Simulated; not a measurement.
The calculation used DFT PBE, scalar-relativistic, plane waves, PAW. Settings: cutoff 420 eV, Γ-centred meshes spaced at most about 0.3 Å⁻¹, and about 0.25 Å⁻¹ or finer for metals (2π included), Gaussian smearing. No spin polarisation.

Temperature and zero-point effects are left out.

**Question.** Which of these relaxed structures of TaSb₂ is the lowest in energy?
A.

```
Ta Sb
1.0
     5.18480    0.00000    0.00000
    -2.59240    4.49016    0.00000
     0.00000    0.00000    2.97687
Ta Sb
1 2
Direct
  0.00000 0.00000 0.00000
  0.33333 0.66667 0.50000
  0.66667 0.33333 0.50000
```

B.

```
Ta Sb
1.0
     5.17411   -1.84601    0.00000
     5.17411    1.84601    0.00000
    -4.25000    0.00000    7.22711
Ta Sb
2 4
Direct
  0.84947 0.84947 0.81163
  0.15053 0.15053 0.18837
  0.14832 0.14832 0.53477
  0.85168 0.85168 0.46523
  0.40512 0.40512 0.11245
  0.59488 0.59488 0.88755
```

C.

```
Ta Sb
1.0
    -2.79884    2.79884    4.64354
     2.79884   -2.79884    4.64354
     2.79884    2.79884   -4.64354
Ta Sb
2 4
Direct
  0.00000 0.00000 0.00000
  0.75000 0.25000 0.50000
  0.30530 0.30530 0.00000
  0.05530 0.55531 0.50000
  0.44470 0.94469 0.50000
  0.69469 0.69469 0.00000
```

**Answer.** B. The next of these, C, lies 0.39 eV/atom higher. Forms: B C2/m; C I4_1/amd; A P6/mmm. Counting Sb atoms around Ta (those within 1.25 times the shortest such distance or 1.15 times the sum of covalent radii, 1.27 where that leaves under three): B has Ta 8; C has Ta 6; A has Ta 12. B holds Sb–Sb pairs (shortest 2.82 Å); A holds Sb–Sb bonds in all directions (shortest 2.98 Å) (bonds between like non-metal atoms; other contacts aren't counted). Origin: A and C, invented; B, reached from a Materials Project cell.

Spin–orbit coupling, which can matter for Sb and Ta, is left out. Cells relaxed within their symmetry can be saddle points. Some types were kept out of the candidates beforehand, so the set may lack a known form.
